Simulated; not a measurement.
## Run on MnSe (I4/mmm) — stretched by 7 % along z at fixed volume; spin–orbit coupling in one pass over the collinear state, moments along [001]

Theory: DFT, PBE, all-electron LAPW, Dirac equation with spin-orbit coupling.

Command: `dft run input.yaml --threads 3 --pin off --max-ram 6144MiB --backend cpu --events-out ev --progress --plain --runs-dir out`

The folder start holds the state saved by an earlier run of the same cell (collinear, scalar-relativistic); this run solves the spinor bands once in its potential and doesn't iterate.

```yaml
crystal:
  lattice:
    - [0.0, 2.6295232501, 2.9104]
    - [2.6295232501, 0.0, 2.9104]
    - [2.6295232501, 2.6295232501, 0.0]
  atoms:
    - { symbol: Mn, position: [0.0, 0.0, 0.0], spin: 4.2, spin_axis: [0.0, 0.0, 1.0] }
    - { symbol: Se, position: [0.5, 0.5, 0.5] }
magnetization:
  noncollinear: true
  spin_orbit: true
kpoints:
  mp_grid: { grid: [8, 8, 8] }
scf:
  occupations: { method: fermi_dirac, width: 0.05 }
  lower_state_search: "off"
hamiltonian:
  xc: pbe
  pseudopotentials: { kind: all_electron, lapw: { basis_error: 0.00025 } }
output:
  eigenvalues: false
  hubbard: { sites: [{ species: Mn, l: d }] }
checkpoint:
  read: start
  post_process_only: true
```

The program prints:

```
Warning: checkpoint.read: spin treatment differs: saved collinear, current noncollinear; the saved charge density seeds this run and the saved magnetisation is carried along the axis that this deck's starting moments share; the saved density holds an absolute magnetisation of 4.8e0 μB; saved orbitals and DFT+U occupations are not carried
Warning: checkpoint.read: magnetization.spin_orbit differs: this deck has the coupling, and the saved state was converged under scalar relativity for Mn, Se (and on the j-weighted average for any other species). The pass solves this deck's Hamiltonian once at the saved density, which is not self-consistent under the coupling. Its levels lack that density's response to the spin–orbit term and to th …
settings of this run that can trade accuracy for cost: output.eigenvalues: false. Do not mix this run's numbers with those of runs without the same settings; the input reference describes each key
Mn: projections on atomic orbitals take those of the free atom 1s2 2s2 2p6 3s2 3p6 3d5 4s2, of charge +0.00 (hamiltonian.pseudopotentials.projection_atoms)
Se: projections on atomic orbitals take those of the free atom 1s2 2s2 2p6 3s2 3p6 3d10 4s2 4p4, of charge +0.00 (hamiltonian.pseudopotentials.projection_atoms)
LAPW: plane waves up to 8.871 Å⁻¹, error target 2.5e-4 eV per atom; Dirac's equation on spinors; Mn in spheres of 1.331 Å, 15 of its electrons in bands; Se in spheres of 1.299 Å, 24 of its electrons in bands (how accurate: hamiltonian.pseudopotentials.lapw.basis_error, Limitations)
Engine: dft
Pseudopotentials: kind: all_electron
Pseudopotential: Mn, LAPW, valence charge 15, lapw/all_electron/dirac/gaussian/Mn, Dirac's equation, gaussian nucleus
Pseudopotential: Se, LAPW, valence charge 24, lapw/all_electron/dirac/gaussian/Se, Dirac's equation, gaussian nucleus
Functional definition: PBE
  parameter kappa = 0.804
  parameter beta = 0.06672455060314922
  exchange = pbe_x(kappa = kappa, mu = beta*pi^2/3)
  correlation = pbe_c(beta = beta)
Crystal: 2 atoms, lattice volume = 40.247 Å³
Basis set: ecut = 299.79226441244515 eV, 477 PW (Γ), exchange–correlation at level 2
Bands: 48, of which v1, the nominal top of the filled ones, is band 39 counted from 1 (38 counted from 0)
Symmetry: 8 space group operations + 8 with time reversal
Magnetic group: BNS 139.537 (UNI 1197), of the structure as read, at distance tolerance 3.4e-5 Å
k-points: 59 of 512 (time reversal used)
Non-local potential: Mn, projectors of the file, none
Non-local potential: Se, projectors of the file, none
Initial density: read from a saved state, or passed on in memory by an earlier SCF of this step, an earlier step, the calling program or the single point that the run made first
Starting moments: Σ|m| = 4.2 μB on 1 of 2 sites; this step starts from the density that it was given
Initial wavefunctions: plane waves of lowest kinetic energy (no species holds an atomic orbital)
Functional: x = pbe(κ = 0.804, μ = 0.2195149727645171), c = pbe(β = 0.06672455060314922)
NSCF: frozen V_eff on 59 k-points
the basis was enlarged: its passes take 23.6 MiB over the memory plan, 3 of 3 planned eigensolver slots
SCF 1: post-processed at a frozen density that is not taken as self-consistent under this run
post-processed at a frozen density that is not taken as self-consistent under this run (a non-self-consistent diagonalisation pass)
Frozen density: not held to its close: it was read across a difference from the run that saved it, as the warnings at the start of the run say
Magnetization: |M| = 4.7042 μB,  M = (+0.0000, +0.0000, +4.7042) μB
Absolute magnetization: 4.7044 μB (∫|m|)
  site 0: m = (+0.0000, +0.0000, +4.3448) μB, |m| = 4.3448 μB  (R = 1.33 Å)
  site 1: m = (+0.0000, +0.0000, +0.1346) μB, |m| = 0.1346 μB  (R = 1.30 Å)
Free energy (F): not given: this pass's two estimates of its total disagree by 3.170e-4 eV and its dr2_mag is 1.244e-6 eV, 3.183e-4 eV together, over the energy gate of 1.000e-4 eV (scf.convergence.dr2_threshold). Run an SCF of this deck for it, without checkpoint.post_process_only or, of a chain, under workflow.steps: [scf]
Harris-Foulkes:  -97658.981584 eV
Entropy (-TS):   -0.008018 eV (-4.009 meV/atom)
Fermi energy:    11.595662 eV
--- Occupation matrices: 1 shell (Löwdin-built; ε = 2.00e-2, provisional) ---
  Mn0 d_3D: site group D4h (4/mmm)
  Mn0 d_3D spinor Tr n = 5.4568  λ = 0.077 0.079 0.095 0.120 0.175 0.944 0.980 0.995 0.996 0.996  [3× xz 0.33 (T2g 1.00) E3/2g(0.67) | z2 1.00 (Eg 1.00) E1/2g(1.00) | x2-y2 0.99 (Eg 0.99) E3/2g(1.00) | x2-y2 1.00 (Eg 1.00) E3/2g(1.00) | 4× xz 0.25 (T2g 0.75) E1/2g(0.50)]
  Tr n, λ and their labels are of the run-group-symmetrised matrices; stabiliser: 16 of 32 elements of G0×{1,Θ} (closed), max defect 2.7e-15 at τ = 4.2e-3
settings of this run that can trade accuracy for cost: output.eigenvalues: false. Do not mix this run's numbers with those of runs without the same settings; the input reference describes each key
```

occupations.tsv:

```
# site	symbol	l	channel	k	occupation	cluster	real_ylm_label	real_ylm_weight	cubic_label	cubic_weight	pseudocubic_irrep	site_irrep	w_site_irrep	cell_site_irrep	w_cell_site_irrep
# projection_atom_Mn: 1s2 2s2 2p6 3s2 3p6 3d5 4s2
# projection_atom_Se: 1s2 2s2 2p6 3s2 3p6 3d10 4s2 4p4
# site_irrep/w_site_irrep = the cluster's dominant irrep under the shell's site group (Mulliken, in the setting of the per-shell frame z, x; double-valued rows on a spinor block under rep=spin_orbital) and its weight, the cluster's purity; - without a site group
# cell_site_irrep/w_cell_site_irrep = the same under the site's group on the run's cell, the crystal's operations that keep its lattice, with its own per-shell comment where it differs; - as there, and where that group is no smaller or either group is refused
# basis = Löwdin-built
# labels = run-group-symmetrised matrices
# epsilon = 0.02 provisional = true under_converged = false
# stabiliser = 16/32 closed max_defect = 2.6747e-15 tolerance = 0.0042426
# site 0 Mn l=2_3D: orbit=0, site group D4h (4/mmm), |G|=16, z=[0.000000, 0.000000, 1.000000], x=[0.707107, 0.707107, 0.000000], rep=spin_orbital
0	Mn	2_3D	spinor	0	0.076983	0	xz	0.3333	xz	0.3333	T2g	E3/2g	0.6667	-	-
0	Mn	2_3D	spinor	1	0.079162	0	xz	0.3333	xz	0.3333	T2g	E3/2g	0.6667	-	-
0	Mn	2_3D	spinor	2	0.095048	0	xz	0.3333	xz	0.3333	T2g	E3/2g	0.6667	-	-
0	Mn	2_3D	spinor	3	0.119670	1	z2	0.9999	z2	0.9999	Eg	E1/2g	1.0000	-	-
0	Mn	2_3D	spinor	4	0.174712	2	x2-y2	0.9942	x2-y2	0.9942	Eg	E3/2g	1.0000	-	-
0	Mn	2_3D	spinor	5	0.944003	3	x2-y2	0.9999	x2-y2	0.9999	Eg	E3/2g	1.0000	-	-
0	Mn	2_3D	spinor	6	0.980303	4	xz	0.2500	xz	0.2500	T2g	E1/2g	0.5000	-	-
0	Mn	2_3D	spinor	7	0.995268	4	xz	0.2500	xz	0.2500	T2g	E1/2g	0.5000	-	-
0	Mn	2_3D	spinor	8	0.995797	4	xz	0.2500	xz	0.2500	T2g	E1/2g	0.5000	-	-
0	Mn	2_3D	spinor	9	0.995895	4	xz	0.2500	xz	0.2500	T2g	E1/2g	0.5000	-	-
# Tr n = 5.456839
```

Site moments (μB): Mn1 (0.00, 0.00, 4.34); Se2 (0.00, 0.00, 0.13). Cell moment 4.70 μB.

The runs typed with the search for lower states off end where their start leads. None of this fixes the real material's magnetic order: only patterns that fit the cell were computed, at zero temperature, with a functional that can overstate moments.

It took 20 s on 3 threads of Arm Neoverse V1, with other jobs on the host, peak memory 0.72 GiB.
